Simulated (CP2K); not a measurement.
Crystal: SiO2.

```
CELL_PARAMETERS angstrom
4.23317 0.00000 0.00000
0.00000 4.23317 0.00000
0.00000 0.00000 2.69349
ATOMIC_POSITIONS crystal
Si 0.00000 0.00000 0.00000
Si 0.50000 0.50000 0.50000
O 0.80684 0.19316 0.50000
O 0.30684 0.30684 0.00000
O 0.19316 0.80684 0.50000
O 0.69316 0.69316 0.00000
```

The cell comes from a database or a generator and needn't be the stable form of this composition.

Base run:

| Item | Value |
| --- | --- |
| Program | CP2K 2026.2 |
| Functional | TPSS |
| Potentials or basis | POTENTIAL_UZH Si GTH-PBE-q4, O GTH-PBE-q6; DZVP-MOLOPT-PBE-GTH basis |
| Density cutoff | 11565 eV |
| k mesh | 6 × 6 × 10 |
| Occupations | fermi-dirac, width 0.05 eV |
| Spin | no spin polarisation |

Its results: band gap on the k mesh 5.30 eV, direct; pressure -2.8 GPa; largest force 0.099 eV/Å.

After a change of settings the same cell gave: band gap on the k mesh 4.84 eV, direct; pressure -1.8 GPa; largest force 0.061 eV/Å. Which change was it?
A. functional from TPSS to PW91
B. functional from TPSS to LDA
C. functional from TPSS to AM05
D. functional from TPSS to PBE

C.

TPSS gives the wider gap, since meta-GGAs in the generalised Kohn-Sham scheme recover part of the derivative discontinuity.

Caveats: the potentials were made for another functional, which shifts forces and pressure; the basis of atomic orbitals isn't converged, which shifts pressures, moduli and gaps.

Run times: 7 timed runs behind this (inputs of 6 atoms) took 44 s to 1.7 min of wall time each (median 45 s), on one thread of Arm Neoverse V1. For example: LDA band structure, 44 s; PBE band structure, 45 s; AM05 band structure, 45 s; PW91 band structure, 47 s; TPSS band structure, 1.7 min. The times give a sense of scale, and aren't a controlled comparison. The hosts were shared with other jobs.
